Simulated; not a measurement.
# Fe (P-1): reference runs

Aim: a first look at Fe with PBE, on the cell as given and on a disturbed one.

All numbers are computed with an electronic-structure code; they aren't measurements. Logs are shortened: lines on timing, memory, paths and dates and some standing lists are left out, and cuts for length are marked.

### Step 1. The structure

The typed cell holds 2 atoms: a = 2.415 Å, b = 2.647 Å, c = 4.273 Å, α = 89.96°, β = 89.90°, γ = 63.01°.

This isn't the form of Fe at room conditions, which is bcc.

### Step 2. Single point, PBE, collinear spin, ferromagnetic start

input.yaml

```yaml
crystal:
  lattice:
    - [2.4153734936, 0.0, 0.0]
    - [1.2012560615, 2.3586740141, 0.0]
    - [0.0072576999, -0.0001609533, 4.2730867543]
  atoms:
    - { symbol: Fe, position: [0.13699537, 0.22948466, 0.2499991], spin: 3.0 }
    - { symbol: Fe, position: [0.86300463, 0.77051534, 0.7500009], spin: 3.0 }
hamiltonian:
  xc: pbe
  pseudopotentials: { kind: paw }
magnetization:
  spin_polarized: true
kpoints:
  mp_grid: { grid: [12, 11, 6] }
scf:
  occupations: { method: fermi_dirac, width: 0.05 }
output:
  forces: true
  stress: true
  eigenvalues: true
```

Potentials or basis: built-in PAW.

Launch:

```
dft run input.yaml --threads 1 --pin off --max-ram 2560MiB --backend cpu --events-out ev --progress --plain --runs-dir out
```

Output:

```text
Warning: RAYON_NUM_THREADS=1 ignored (pool sized by the plan → 1); use --threads N
Engine: dft, aarch64-unknown-linux-gnu
Pseudopotentials: kind: paw
Pseudopotential: Fe, paw, valence charge 16, recommended cutoff 420 eV (normal), Fe.paw
Functional definition: PBE
  parameter kappa = 0.804
  parameter beta = 0.06672455060314922
  exchange = pbe_x(kappa = kappa, mu = beta*pi^2/3)
  correlation = pbe_c(beta = beta)
Crystal: 2 atoms, lattice volume = 24.344 Å³
Basis set: ecut = 420 eV, 467 PW (Γ), exchange–correlation on 36×36×60 points (8 copies of the dense FFT grid, shifted against one another)
Bands: 23, of which v1, the nominal top of the filled ones, is band 16 counted from 1 (15 counted from 0)
Symmetry: 2 space group operations
Space group: P-1 (ITA 2), of the structure as read, at distance tolerance 2.9e-5 Å
Magnetic group: BNS 2.4 (UNI 4), of the structure as read, at distance tolerance 2.9e-5 Å
k-points: 398 of 792
Non-local potential: Fe, projectors of the file, l = 0: 3, l = 1: 2, l = 2: 3, l = 3: 1
PAW form: soft (Blöchl's): semilocal exchange-correlation on the pseudo side does not see the compensation charge
PAW one-centre angular grid: Fe, 590 points (default); XC on 64 Gauss nodes
Initial density: superposition of atomic densities (chi_scale 0.1, normalization cell)
Starting moments: Σ|m| = 6 μB on 2 of 2 sites
Initial wavefunctions: pseudopotential atomic-orbital guess
Functional: x = pbe(κ = 0.804, μ = 0.2195149727645171), c = pbe(β = 0.06672455060314922)
SCF iter   1: F=—  HF=-8960.425644 eV  |F-HF|=—  |Δ(HF+E_count)|=         —  Δρ=8.93e-2 (↑8.93e-2 ↓4.19e-2)  dr2=1.94e0  dr2_m=4.25e-1  M=4.722 μB ∫|m|=4.785 μB  β_m=0.30  ethr=3.10e-3  ⟨swp⟩=4.7  Hψ=67025  notcnv=0
Mixer restart at iter 1: flushing history
preconditioner: auto → none  [metal: Δε(μ)=0.014 eV  Ē_g=8.195 eV  σ=0.050 eV  W_gap=0.07  n_scr=4 (ndim 8)  ℏωp=30.1 eV  f_vac=0.000  D(μ)=2.46/eV (n_scr^D=34)  sad-step TF]
SCF iter   2: F=—  HF=-8959.743684 eV  |F-HF|=—  |Δ(HF+E_count)|=   6.82e-1  Δρ=2.84e-2 (↑1.49e-2 ↓2.84e-2)  dr2=1.81e-1  dr2_m=5.72e-2  M=5.115 μB ∫|m|=5.205 μB  β_m=0.34  ethr=3.10e-3  ⟨swp⟩=2.5  Hψ=32460  notcnv=0  defer=1092
SCF iter   3: F=—  HF=-8960.068034 eV  |F-HF|=—  |Δ(HF+E_count)|=   3.24e-1  Δρ=1.72e-2 (↑1.72e-2 ↓1.46e-2)  dr2=1.50e-2  dr2_m=4.52e-2  M=5.195 μB ∫|m|=5.319 μB  β_m=0.59  ethr=5.67e-4  ⟨swp⟩=2.3  Hψ=26095  notcnv=0  defer=1093
SCF iter   4: F=—  HF=-8960.497348 eV  |F-HF|=—  |Δ(HF+E_count)|=   4.29e-1  Δρ=9.41e-3 (↑9.41e-3 ↓5.79e-3)  dr2=8.83e-3  dr2_m=9.71e-3  M=5.113 μB ∫|m|=5.281 μB  β_m=0.80  ethr=4.69e-5  ⟨swp⟩=2.7  Hψ=37925  notcnv=0  defer=1093
SCF iter   5: F=—  HF=-8960.624604 eV  |F-HF|=—  |Δ(HF+E_count)|=   1.27e-1  Δρ=5.99e-3 (↑5.99e-3 ↓1.81e-3)  dr2=9.13e-3  dr2_m=1.16e-3  M=5.057 μB ∫|m|=5.262 μB  β_m=0.73  ethr=2.76e-5  ⟨swp⟩=2.7  Hψ=36382  notcnv=0  defer=1080
SCF iter   6: F=—  HF=-8960.631053 eV  |F-HF|=—  |Δ(HF+E_count)|=   6.45e-3  Δρ=2.52e-4 (↑2.19e-4 ↓2.52e-4)  dr2=4.43e-6  dr2_m=9.09e-6  M=5.021 μB ∫|m|=5.236 μB  β_m=0.86  ethr=2.76e-5  ⟨swp⟩=2.5  Hψ=33137  notcnv=0  defer=1087
SCF iter   7: F=—  HF=-8960.631134 eV  |F-HF|=—  |Δ(HF+E_count)|=   8.09e-5  Δρ=6.71e-5 (↑6.71e-5 ↓5.34e-5)  dr2=1.36e-6  dr2_m=5.65e-7  M=5.019 μB ∫|m|=5.236 μB  β_m=0.93  ethr=1.38e-8  ⟨swp⟩=2.2  Hψ=32168  notcnv=0  defer=1087
SCF iter   8: F=—  HF=-8960.631138 eV  |F-HF|=—  |Δ(HF+E_count)|=   4.61e-6  Δρ=3.62e-5 (↑3.38e-5 ↓3.62e-5)  dr2=3.94e-6  dr2_m=2.14e-8  M=5.019 μB ∫|m|=5.236 μB  β_m=0.93  ethr=4.24e-9  ⟨swp⟩=2.7  Hψ=30082  notcnv=0  defer=1087
SCF iter   9: F=—  HF=-8960.631137 eV  |F-HF|=—  |Δ(HF+E_count)|=   1.11e-6  Δρ=8.35e-6 (↑5.26e-6 ↓8.35e-6)  dr2=3.01e-8  dr2_m=3.40e-9  M=5.018 μB ∫|m|=5.236 μB  β_m=0.87  ethr=4.24e-9  ⟨swp⟩=2.0  Hψ=24336  notcnv=0  defer=1087
SCF iter  10: F=-8960.631137 eV  HF=-8960.631137 eV  |F-HF|=1.48e-9  |Δ(HF+E_count)|=   7.65e-9  Δρ=3.07e-6 (↑3.07e-6 ↓2.44e-6)  dr2=2.78e-9  dr2_m=3.95e-10  M=5.018 μB ∫|m|=5.236 μB  ethr=9.41e-11  ⟨swp⟩=5.1  Hψ=66675  notcnv=0
SCF 1 converged in 10 iterations: F = -8960.631137 eV  dr2 = 2.78e-9
SCF converged after 10 iterations
Magnetization: 5.0185 μB (18.5092 up, 13.4908 down)
Absolute magnetization: 5.2361 μB (∫|ρ↑−ρ↓|, with the PAW one-centre terms)
Spin contamination: 0.0869 ħ² per cell (⟨S²⟩ above its minimum at these occupations)
Per-site moments (μB) at R_I (Å): [(2.5334288841465074, 0.99634156611), (2.5334288841465074, 0.99634156611)]
Free energy (F): -8960.631137 eV
Harris-Foulkes:  -8960.631137 eV  (|F-HF|=1.48e-9)
Internal energy: -8960.614057 eV  (E = F + TS)
E sigma→0 (E₀):  -8960.622597 eV
Entropy (-TS):   -0.017081 eV (-8.540 meV/atom)
Fermi energy:    17.260753 eV
--- Per-component energies (eV) ---
  E_band       = -464.910539
  E_kinetic    = 697.460391
  E_local      = -4311.317830  (includes V_loc(G=0)·N_el)
  E_nonlocal   = 441.139476
  E_hartree    = 1805.319074
  E_xc         = -234.227088
  E_vxc        = -301.501576  (∫ρ·V_xc dr)
  E_paw        = -2734.922181  (= ΣΔE_a)
  E_vpaw       = -601.326749  (= ΣTr[D̂ρ^β])
  E_aug_tail   = 0.001713  (compensation charges beyond the density's cutoff)
  E_ewald      = -4624.067613
  E_smearing   = -0.017081  (= −TS)
  E_closure    = 0.000000  (closes the sum)
  Σ components = -8960.631137   (vs F -8960.631137, Δ=0.00e0)
--- Forces (eV/Å), atoms counted from 1 ---
  atom   1  Fe     0.02812708    -0.06229151     0.00002765
  atom   2  Fe    -0.02812708     0.06229151    -0.00002765
  max |Σ_I F_I| component: 0.00e0 eV/Å
--- Stress (GPa, compression-positive) ---
       -2.992229      -0.253830       0.061738
       -0.253859      -4.136320      -0.003664
        0.061734      -0.003667      -2.714368
  P = ⅓ Tr σ = -3.2810 GPa (-32.810 kbar)
--- Band table (eV; the first three rows and the last of 796) ---
  k-point 0 ↑: bands = ["-70.9994", "-70.9483", "-37.1733", "-36.9498", "-36.8840", "-36.8629", "-36.7954", "-36.7866", "8.8530", "12.4235", "14.3499", "14.4354", "15.1258", "15.1311", "15.4816", "15.5350", "16.0057", "16.2206", "16.7915", "16.8226", "22.8828", "35.1937", "39.3815"]
  k-point 1 ↑: bands = ["-70.9960", "-70.9517", "-37.1532", "-36.9471", "-36.8880", "-36.8823", "-36.7948", "-36.7872", "9.1034", "12.3377", "14.3465", "14.4175", "15.0359", "15.2448", "15.4020", "15.4609", "16.0279", "16.1097", "16.2834", "16.6857", "24.2168", "35.4921", "37.5783"]
  k-point 2 ↑: bands = ["-70.9867", "-70.9611", "-37.0983", "-36.9559", "-36.9189", "-36.8988", "-36.7932", "-36.7888", "9.8215", "11.8738", "14.3845", "14.3897", "14.8102", "14.8546", "15.2952", "15.3355", "15.6243", "16.2788", "16.3720", "16.4009", "27.0695", "34.1120", "36.3701"]
  k-point 397 ↓: bands = ["-67.9503", "-67.9236", "-34.3303", "-34.2832", "-34.1225", "-34.0687", "-33.9992", "-33.9491", "14.0523", "14.7220", "15.0761", "16.0219", "17.2026", "17.5373", "18.1440", "19.2028", "19.3547", "19.6434", "20.2342", "22.6908", "26.3155", "27.0351", "30.7969"]
```

Run time: 54 s. Hardware: 1 thread of Arm Neoverse N1, shared host; peak memory 0.59 GiB.

What came out:

| Item | Value |
| --- | --- |
| Free energy | -8960.6311 eV |
| Pressure | -3.3 GPa |
| Largest force | 0.068 eV/Å |
| Band gap on the k mesh | none (metal or under the smearing width) |
| Net moment | 5.02 μB per cell |
| Absolute moment | 5.24 μB per cell |
| Site moments | Fe +2.53 μB |

Forces in eV/Å, atoms in the order of the input:
```
Fe   0.028 -0.062  0.000
Fe  -0.028  0.062  0.000
```

### Step 3. Single point, PBE, collinear spin, ferromagnetic start (atoms moved at random, drawn with an rms of 0.05 Å)

Changes to input.yaml since step 2:

```diff
@@ -6,4 +6,4 @@
   atoms:
-    - { symbol: Fe, position: [0.13699537, 0.22948466, 0.2499991], spin: 3.0 }
-    - { symbol: Fe, position: [0.86300463, 0.77051534, 0.7500009], spin: 3.0 }
+    - { symbol: Fe, position: [0.131239, 0.239002, 0.254766], spin: 3.0 }
+    - { symbol: Fe, position: [0.861374, 0.804319, 0.749047], spin: 3.0 }
 hamiltonian:
@@ -21 +21,5 @@
   eigenvalues: true
+  write_density: true
+  write_potential: true
+  elf: true
+  volumetric_format: npy
```

Potentials or basis: built-in PAW.

Launch:

```
dft run input.yaml --threads 1 --pin off --max-ram 2560MiB --backend cpu --events-out ev --progress --plain --runs-dir out
```

Output:

```text
Warning: RAYON_NUM_THREADS=1 ignored (pool sized by the plan → 1); use --threads N
[... 8 set-up lines as earlier in the session ...]
Crystal: 2 atoms, lattice volume = 24.344 Å³
Basis set: ecut = 420 eV, 467 PW (Γ), exchange–correlation on 36×36×60 points (8 copies of the dense FFT grid, shifted against one another)
Bands: 23, of which v1, the nominal top of the filled ones, is band 16 counted from 1 (15 counted from 0)
[... 2 set-up lines as earlier in the session ...]
Magnetic group: BNS 2.4 (UNI 4), of the structure as read, at distance tolerance 2.9e-5 Å
k-points: 398 of 792
[... 4 set-up lines as earlier in the session ...]
Starting moments: Σ|m| = 6 μB on 2 of 2 sites
[... 2 set-up lines as earlier in the session ...]
SCF iter   1: F=—  HF=-8960.431814 eV  |F-HF|=—  |Δ(HF+E_count)|=         —  Δρ=8.96e-2 (↑8.96e-2 ↓4.16e-2)  dr2=1.95e0  dr2_m=4.25e-1  M=4.719 μB ∫|m|=4.782 μB  β_m=0.30  ethr=3.10e-3  ⟨swp⟩=4.7  Hψ=67079  notcnv=0
Mixer restart at iter 1: flushing history
preconditioner: auto → none  [metal: Δε(μ)=0.003 eV  Ē_g=8.194 eV  σ=0.050 eV  W_gap=0.02  n_scr=4 (ndim 8)  ℏωp=30.1 eV  f_vac=0.000  D(μ)=2.58/eV (n_scr^D=34)  sad-step TF]
SCF iter   2: F=—  HF=-8959.742952 eV  |F-HF|=—  |Δ(HF+E_count)|=   6.89e-1  Δρ=2.83e-2 (↑1.45e-2 ↓2.83e-2)  dr2=1.83e-1  dr2_m=5.58e-2  M=5.123 μB ∫|m|=5.211 μB  β_m=0.34  ethr=3.10e-3  ⟨swp⟩=2.5  Hψ=32379  notcnv=0  defer=1105
SCF iter   3: F=—  HF=-8960.062000 eV  |F-HF|=—  |Δ(HF+E_count)|=   3.19e-1  Δρ=1.75e-2 (↑1.75e-2 ↓1.46e-2)  dr2=1.56e-2  dr2_m=4.66e-2  M=5.205 μB ∫|m|=5.327 μB  β_m=0.59  ethr=5.73e-4  ⟨swp⟩=2.3  Hψ=26106  notcnv=0  defer=1106
SCF iter   4: F=—  HF=-8960.487145 eV  |F-HF|=—  |Δ(HF+E_count)|=   4.25e-1  Δρ=1.02e-2 (↑1.02e-2 ↓5.96e-3)  dr2=1.28e-2  dr2_m=1.10e-2  M=5.126 μB ∫|m|=5.291 μB  β_m=0.79  ethr=4.88e-5  ⟨swp⟩=2.7  Hψ=37837  notcnv=0  defer=1106
SCF iter   5: F=—  HF=-8960.622402 eV  |F-HF|=—  |Δ(HF+E_count)|=   1.35e-1  Δρ=6.70e-3 (↑6.70e-3 ↓2.50e-3)  dr2=2.37e-2  dr2_m=1.91e-3  M=5.075 μB ∫|m|=5.274 μB  β_m=0.61  ethr=4.02e-5  ⟨swp⟩=3.0  Hψ=37118  notcnv=0  defer=1096
SCF iter   6: F=—  HF=-8960.627927 eV  |F-HF|=—  |Δ(HF+E_count)|=   5.52e-3  Δρ=2.47e-3 (↑2.47e-3 ↓3.28e-4)  dr2=1.19e-3  dr2_m=3.31e-4  M=5.049 μB ∫|m|=5.257 μB  β_m=0.68  ethr=4.02e-5  ⟨swp⟩=2.1  Hψ=30092  notcnv=0  defer=1115
SCF iter   7: F=—  HF=-8960.628678 eV  |F-HF|=—  |Δ(HF+E_count)|=   7.52e-4  Δρ=3.92e-4 (↑1.70e-4 ↓3.92e-4)  dr2=1.00e-5  dr2_m=1.42e-5  M=5.037 μB ∫|m|=5.249 μB  β_m=0.81  ethr=3.70e-6  ⟨swp⟩=2.5  Hψ=31143  notcnv=0  defer=1114
SCF iter   8: F=—  HF=-8960.628687 eV  |F-HF|=—  |Δ(HF+E_count)|=   8.63e-6  Δρ=1.31e-4 (↑1.31e-4 ↓2.39e-5)  dr2=2.76e-6  dr2_m=1.10e-6  M=5.038 μB ∫|m|=5.251 μB  β_m=0.82  ethr=3.13e-8  ⟨swp⟩=2.0  Hψ=25058  notcnv=0  defer=1113
SCF iter   9: F=—  HF=-8960.628687 eV  |F-HF|=—  |Δ(HF+E_count)|=   2.58e-7  Δρ=1.42e-5 (↑6.68e-6 ↓1.42e-5)  dr2=5.80e-8  dr2_m=7.80e-9  M=5.037 μB ∫|m|=5.251 μB  β_m=0.86  ethr=8.63e-9  ⟨swp⟩=2.2  Hψ=25955  notcnv=0  defer=1113
SCF iter  10: F=-8960.628687 eV  HF=-8960.628687 eV  |F-HF|=6.24e-9  |Δ(HF+E_count)|=   2.24e-8  Δρ=4.87e-6 (↑2.61e-6 ↓4.87e-6)  dr2=8.43e-9  dr2_m=5.37e-10  M=5.037 μB ∫|m|=5.251 μB  ethr=1.81e-10  ⟨swp⟩=8.4  Hψ=109507  notcnv=0
SCF 1 converged in 10 iterations: F = -8960.628687 eV  dr2 = 8.43e-9
SCF converged after 10 iterations
Magnetization: 5.0371 μB (18.5186 up, 13.4814 down)
Absolute magnetization: 5.2509 μB (∫|ρ↑−ρ↓|, with the PAW one-centre terms)
Spin contamination: 0.0865 ħ² per cell (⟨S²⟩ above its minimum at these occupations)
Per-site moments (μB) at R_I (Å): [(2.54098512243398, 0.99634156611), (2.5409851224339803, 0.99634156611)]
Free energy (F): -8960.628687 eV
Harris-Foulkes:  -8960.628687 eV  (|F-HF|=6.24e-9)
Internal energy: -8960.611374 eV  (E = F + TS)
E sigma→0 (E₀):  -8960.620030 eV
Entropy (-TS):   -0.017313 eV (-8.656 meV/atom)
Fermi energy:    17.261670 eV
--- Per-component energies (eV) ---
  E_band       = -464.731647
  E_kinetic    = 697.452833
  E_local      = -4311.519148  (includes V_loc(G=0)·N_el)
  E_nonlocal   = 441.198837
  E_hartree    = 1805.502495
  E_xc         = -234.222740
  E_vxc        = -301.496086  (∫ρ·V_xc dr)
  E_paw        = -2734.956093  (= ΣΔE_a)
  E_vpaw       = -601.382526  (= ΣTr[D̂ρ^β])
  E_aug_tail   = 0.001698  (compensation charges beyond the density's cutoff)
  E_ewald      = -4624.069256
  E_smearing   = -0.017313  (= −TS)
  E_closure    = 0.000000  (closes the sum)
  Σ components = -8960.628687   (vs F -8960.628687, Δ=0.00e0)
--- Forces (eV/Å), atoms counted from 1 ---
  atom   1  Fe    -0.05564097     0.07349961    -0.22587959
  atom   2  Fe     0.05564097    -0.07349961     0.22587959
  max |Σ_I F_I| component: 0.00e0 eV/Å
--- Stress (GPa, compression-positive) ---
       -2.813943       0.722589       0.098903
        0.722568      -3.838802      -0.202373
        0.098896      -0.202368      -2.793389
  P = ⅓ Tr σ = -3.1487 GPa (-31.487 kbar)
--- Band table (eV; the first three rows and the last of 796) ---
  k-point 0 ↑: bands = ["-70.9962", "-70.9462", "-37.1655", "-36.9501", "-36.8872", "-36.8623", "-36.7929", "-36.7779", "8.8491", "12.4087", "14.3451", "14.4839", "15.0894", "15.1641", "15.4652", "15.5467", "15.9554", "16.3030", "16.7638", "16.8206", "22.8690", "35.2887", "39.4046"]
  k-point 1 ↑: bands = ["-70.9929", "-70.9495", "-37.1458", "-36.9465", "-36.8916", "-36.8818", "-36.7920", "-36.7789", "9.0993", "12.3252", "14.3375", "14.4613", "15.0020", "15.2850", "15.3864", "15.4775", "16.0130", "16.0714", "16.3494", "16.6666", "24.2062", "35.5527", "37.5914"]
  k-point 2 ↑: bands = ["-70.9839", "-70.9585", "-37.0919", "-36.9477", "-36.9256", "-36.9017", "-36.7893", "-36.7816", "9.8170", "11.8669", "14.3698", "14.4154", "14.7679", "14.8916", "15.2883", "15.3515", "15.6292", "16.2577", "16.3777", "16.4302", "27.0616", "34.1097", "36.3723"]
  k-point 397 ↓: bands = ["-67.9368", "-67.9156", "-34.3198", "-34.2765", "-34.0928", "-34.0581", "-33.9899", "-33.9529", "14.0904", "14.6855", "15.1698", "15.9793", "17.2355", "17.5367", "17.9771", "19.2300", "19.3990", "19.6263", "20.3506", "22.5304", "26.4737", "27.3508", "30.7584"]
```

rho_z.tsv:

```text
# z_ang	rho[e/angstrom^3]	rho_spin[e/angstrom^3]
# format = dft-planar-average/11
# lattice	2.415373494	0.000000000	0.000000000
# lattice	1.201256062	2.358674014	0.000000000
# lattice	0.007257700	-0.000160953	4.273086754
# sites	2
# site	26	0.605942818	0.563686801	1.088637220
# site	26	3.052169360	1.897005763	3.200742814
0.000000	2.572067e-1	-1.952669e-3
0.142436	2.713723e-1	3.390556e-3
0.284873	3.271699e-1	2.140011e-2
0.427309	4.966027e-1	6.178093e-2
0.569746	8.885051e-1	1.416625e-1
0.712182	1.575257e0	2.707924e-1
[... 22 lines left out ...]
3.988220	3.387253e-1	2.457651e-2
4.130656	2.750428e-1	4.749641e-3
```

v_z.tsv:

```text
# z_ang	v_es[eV]	v_tot_up[eV]	v_tot_dn[eV]
# format = dft-planar-average/11
# xc	pbe
# density_cutoff_ev	1680
# datasets	Fe=:simpson_from_first_knot:soft
# lattice	2.415373494	0.000000000	0.000000000
# lattice	1.201256062	2.358674014	0.000000000
# lattice	0.007257700	-0.000160953	4.273086754
# sites	2
# site	26	0.605942818	0.563686801	1.088637220
# site	26	3.052169360	1.897005763	3.200742814
0.000000	1.721843e1	7.214501e0	6.684105e0
0.142436	1.672003e1	6.565941e0	6.210525e0
0.284873	1.478510e1	4.061619e0	4.101735e0
0.427309	1.144170e1	-2.450004e-1	1.767796e-1
0.569746	7.450891e0	-5.372288e0	-4.727981e0
0.712182	3.705193e0	-1.020322e1	-9.533193e0
[... 22 lines left out ...]
3.988220	1.446329e1	3.646237e0	3.733730e0
4.130656	1.657988e1	6.383985e0	6.068333e0
```

Wall time 72 s (1 thread of Arm Neoverse N1, shared host); peak memory 0.58 GiB.

What came out:

| Property | Result |
| --- | --- |
| Free energy | -8960.6287 eV |
| Pressure | -3.1 GPa |
| Largest force | 0.244 eV/Å |
| Band gap on the k mesh | none (metal or under the smearing width) |
| Net moment | 5.04 μB per cell |
| Absolute moment | 5.25 μB per cell |
| Site moments | Fe +2.54 μB |

Forces on the atoms (eV/Å):
```
Fe  -0.056  0.073 -0.226
Fe   0.056 -0.073  0.226
```

Stress tensor (GPa, compression positive):
```
-2.81  0.72  0.10
 0.72 -3.84 -0.20
 0.10 -0.20 -2.79
```
